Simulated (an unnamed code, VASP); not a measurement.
# One calculation of NiH, two programs

Contents of INCAR:

```
SYSTEM = NiH
ALGO     = Normal         ! electronic algorithm
EDIFF    = 1E-7           ! SCF threshold, eV
ENCUT    = 520            ! plane-wave cutoff, eV
GGA      = PE             ! functional
ISIF     = 2              ! what is computed and relaxed
ISMEAR   = -1             ! smearing method
ISPIN    = 2              ! spin polarisation
LASPH    = .True.         ! aspherical terms in the spheres
LCHARG   = .False.        ! write CHGCAR
LMAXMIX  = 4              ! l up to which the mixer works
LORBIT   = 11             ! projections on sites
LREAL    = .False.        ! projectors in reciprocal space
LWAVE    = .False.        ! write WAVECAR
MAGMOM   = 1 0            ! initial moments
NBANDS   = 16             ! bands
NELM     = 120            ! most SCF steps
PREC     = Accurate       ! precision mode
SIGMA    = 0.05           ! smearing width, eV
```

File KPOINTS:

```
k-points
0
Gamma
  12 12 12
  0 0 0
```

File POSCAR:

```
NiH
1.0
    0.0000000000      1.8386712457      1.8386712457
    1.8386712457      0.0000000000      1.8386712457
    1.8386712457      1.8386712457      0.0000000000
Ni H
1 1
Direct
    0.0000000000      0.0000000000      0.0000000000
    0.5000000000      0.5000000000      0.5000000000
```

Contents of input.yaml:

```yaml
crystal:
  lattice:
    - [0.0, 1.8386712457, 1.8386712457]
    - [1.8386712457, 0.0, 1.8386712457]
    - [1.8386712457, 1.8386712457, 0.0]
  atoms:
    - { symbol: Ni, position: [0.0, 0.0, 0.0], spin: 1.0 }
    - { symbol: H, position: [0.5, 0.5, 0.5] }
hamiltonian:
  xc: pbe
  pseudopotentials: { kind: paw }
magnetization:
  spin_polarized: true
kpoints:
  mp_grid: { grid: [12, 12, 12] }
scf:
  occupations: { method: fermi_dirac, width: 0.05 }
output:
  forces: true
  stress: true
  eigenvalues: true
  write_density: true
  write_potential: true
  elf: true
  volumetric_format: npy
```

The cell comes from a database or a generator and needn't be the stable form of this composition.

Alike in both runs: task single point; functional PBE; k mesh 12 × 12 × 12; occupations fermi-dirac, width 0.05 eV; collinear spin, ferromagnetic start.

|  | VASP | unnamed code |
| --- | --- | --- |
| version | VASP 6.6.1 | unnamed code |
| potentials or method | VASP PAW PBE potentials, release 64 (Ni, H) | unnamed-code PAW |
| plane-wave cutoff (eV) | 520 | 420 |
| valence electrons in the cell | 11 | 19 |

```tsv
	VASP	unnamed code	unnamed code less VASP
gap on the k mesh at the Fermi level (eV)	none	none	-
pressure (GPa)	7.9	7.9	+0.03
net moment per atom (μB)	0.00	0.00	0.000
```

A gap of «none» marks a metal or a gap that the smearing closes. The functional is the same, so the differences come from potentials, cutoffs and numerics. The two sets of potentials don't hold the same shells in valence.

Caveats: the starting moments weren't kept (unnamed code).

Time and hardware:

- unnamed code: 4 s of wall time on 1 thread of an Intel Xeon at 2.3 GHz, started by `dft run input.yaml --threads 1 --pin off --max-ram 3584MiB --backend cpu --events-out ev --progress --plain --runs-dir out`.

Each run was timed once on a shared host, so it is rough. A run may also have computed things that aren't shown. The unnamed code was a development build. These times show the scale of the cost.
